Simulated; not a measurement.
Settings compared: Li$_{2}$O

The input file (plane waves):

```yaml
crystal:
  lattice:
    - [0.0, 2.309313, 2.309313]
    - [2.309313, 0.0, 2.309313]
    - [2.309313, 2.309313, 0.0]
  atoms:
    - { symbol: O, position: [0.0, 0.0, 0.0] }
    - { symbol: Li, position: [0.25, 0.25, 0.25] }
    - { symbol: Li, position: [0.75, 0.75, 0.75] }
  symmetry: { tolerance: 0.0003 }
kpoints:
  mp_grid: { grid: [7, 7, 7], shift: [0, 0, 0] }
magnetization:
  spin_polarized: false
scf:
  occupations: { method: fermi_dirac, width: 0.0178 }
hamiltonian:
  pseudopotentials: { kind: paw }
  xc: pbe
basis:
  ecutwfc: 420
output:
  forces: true
  stress: true
  eigenvalues: true
  write_density: true
  write_potential: true
  elf: true
  volumetric_format: npy
```

The command:

```bash
dft run input.yaml --threads 1 --pin off --max-ram 2560MiB --backend cpu --events-out ev --progress --plain --runs-dir out
```

Origin of the cell: a database entry, scaled a little.

Output of this run (shortened):

```
Pseudopotentials: kind: paw
Pseudopotential: O, paw, valence charge 6, recommended cutoff 420 eV (normal), O.paw
Pseudopotential: Li, paw, valence charge 3, recommended cutoff 420 eV (normal), Li.paw
Functional definition: PBE
  exchange = pbe_x(kappa = kappa, mu = beta*pi^2/3)
  correlation = pbe_c(beta = beta)
Crystal: 3 atoms, lattice volume = 24.631 Å³
Basis set: ecut = 420 eV, 531 PW (Γ), exchange–correlation on 48×48×48 points (8 copies of the dense FFT grid, shifted against one another)
Bands: 10, of which v1, the nominal top of the filled ones, is band 6 counted from 1 (5 counted from 0)
Symmetry: 48 space group operations
Space group: Fm-3m (ITA 225), of the structure as read, at distance tolerance 8.7e-4 Å
k-points: 20 of 343
[… 4 lines left out …]
Initial density: superposition of atomic densities (neutral atoms: chi_scale 0, normalization atom), corrected by the library's trained network
Functional: x = pbe(κ = 0.804, μ = 0.219515), c = pbe(β = 0.066725)
SCF iter   1: F=—  HF=-979.862616 eV  Δρ=4.91e-4  dr2=9.52e-6
SCF iter   2: F=—  HF=-979.862610 eV  Δρ=5.68e-4  dr2=6.13e-5
SCF iter   3: F=—  HF=-979.862617 eV  Δρ=2.42e-4  dr2=1.09e-5
SCF iter   4: F=—  HF=-979.862624 eV  Δρ=4.29e-5  dr2=1.94e-7
SCF iter   5: F=-979.862624 eV  HF=-979.862624 eV  Δρ=8.21e-6  dr2=1.14e-8
SCF iter   6: F=-979.862624 eV  HF=-979.862624 eV  Δρ=2.37e-6  dr2=1.10e-9
SCF 1 converged in 6 iterations: F = -979.862624 eV  dr2 = 1.10e-9
SCF converged after 6 iterations
Free energy (F): -979.862624 eV
Harris-Foulkes:  -979.862624 eV  (|F-HF|=8.58e-10)
Internal energy: -979.862624 eV  (E = F + TS)
E sigma→0 (E₀):  -979.862624 eV
Fermi energy:    5.506798 eV
--- Per-component energies (eV) ---
  E_band       = -173.666553
  E_kinetic    = 222.679134
  E_local      = -567.957038  (includes V_loc(G=0)·N_el)
  E_nonlocal   = -18.084392
  E_hartree    = 187.822551
  E_xc         = -97.568105
  E_vxc        = -124.864688  (∫ρ·V_xc dr)
  E_paw        = -200.223681  (= ΣΔE_a)
  E_vpaw       = -61.086616  (= ΣTr[D̂ρ^β])
  E_aug_tail   = 0.002617  (compensation charges beyond the density's cutoff)
  E_ewald      = -506.533710
  E_smearing   = -0.000000  (= −TS)
  Σ components = -979.862624   (vs F -979.862624, Δ=0.00e0)
--- Forces (eV/Å), atoms counted from 1 ---
  atom   1  O     -0.000000     0.000000     0.000000
  atom   2  Li    -0.000000     0.000000     0.000000
  atom   3  Li    -0.000000    -0.000000     0.000000
  max |Σ_I F_I| component: 6.48e-17 eV/Å
--- Stress (GPa, compression-positive) ---
        0.387969       0.000000      -0.000000
       -0.000000       0.387969      -0.000000
        0.000000      -0.000000       0.387969
  P = ⅓ Tr σ = 0.3880 GPa (3.880 kbar)
```

The same input was run again with these changes:

1. `kpoints.mp_grid.grid` [7, 7, 7] → [9, 9, 9]; `basis.ecutwfc` 420 → "350 eV"
2. `scf.lower_state_search` default → standard; `scf.initial_density.chi_scale` default → 0.1
3. `accuracy` default → medium; `hamiltonian.xc` pbe → pbesol; `hamiltonian.dispersion` default → d3bjatm
4. `scf.mixing` default → { algorithm: anderson, beta: 0.001, ndim: 1 }; `scf.max_iter` default → 60

| run | end | SCF iterations | P (GPa) | max force component (eV/Å) | moment (μB) | ΔE(σ→0) (meV/atom) |
| --- | --- | --- | --- | --- | --- | --- |
| base | converged | 6 | 0.39 | 0.000 | – | 0 |
| 1 | converged | 6 | 0.40 | 0.000 | – | 29.63 |
| 2 | converged | 6 | 0.39 | 0.000 | – | 0.00 |
| 3 | converged | 6 | -5.45 | 0.000 | – | – |
| 4 | converged | 36 | 0.39 | 0.000 | – | 0.00 |

Energies are compared only where functional, datasets, charge and starting cell are the same.

Not properties of the system: run 1 (too coarse or loose: `basis.ecutwfc` = "350 eV").

Run 1: the cutoff lies below the datasets' advice.

The base run ran for 0.59 s on 1 thread of Arm Neoverse V2 (shared host), peak memory 0.25 GiB, from the program's own first density.
